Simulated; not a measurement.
YTe under strain

The calculation used an electronic-structure code, DFT PBE, scalar-relativistic, plane waves, PAW. (420 eV cutoff, 10×10×8 k-mesh, Gaussian smearing of 0.10 eV, no spin polarisation)

The relaxed crystal:

```yaml
crystal:
  lattice:
    - [3.08400, 3.08400, 0.00000]
    - [-3.08400, 3.08400, 0.00000]
    - [0.00000, 0.00000, 6.16800]
  atoms:
    - { symbol: Y, position: [0.00000, 0.00000, 0.00000] }
    - { symbol: Y, position: [0.50000, 0.50000, 0.50000] }
    - { symbol: Te, position: [0.50000, 0.50000, 0.00000] }
    - { symbol: Te, position: [0.00000, 0.00000, 0.50000] }
```

Deformation: biaxial strain in the a-b plane, with the length and tilt of c and the atoms relaxed, all within the symmetry that the strain leaves. Energies are extrapolated to zero smearing. Stress is positive in compression, on the Cartesian axes of the cell above. On this cell's mesh the reference holds a stress of up to 0.13 GPa.

Strains computed: -4.5, -3.0, -1.5, +1.5, +3.0 %.

Question: At which strain does the energy stand 30.4 meV/atom over the relaxed crystal with σxx = 6.10, σyy = 6.10, σzz = 0.00 GPa?

Answer: -3.0 %.

Wall time of the runs with 4 atoms in the input, where recorded: PBE single point, 31 s; PBE cell relaxation (5 runs), 2.7 to 3.7 min each. They ran on one thread (processor not recorded). Each time covers all that its run computed. The program was a development build.
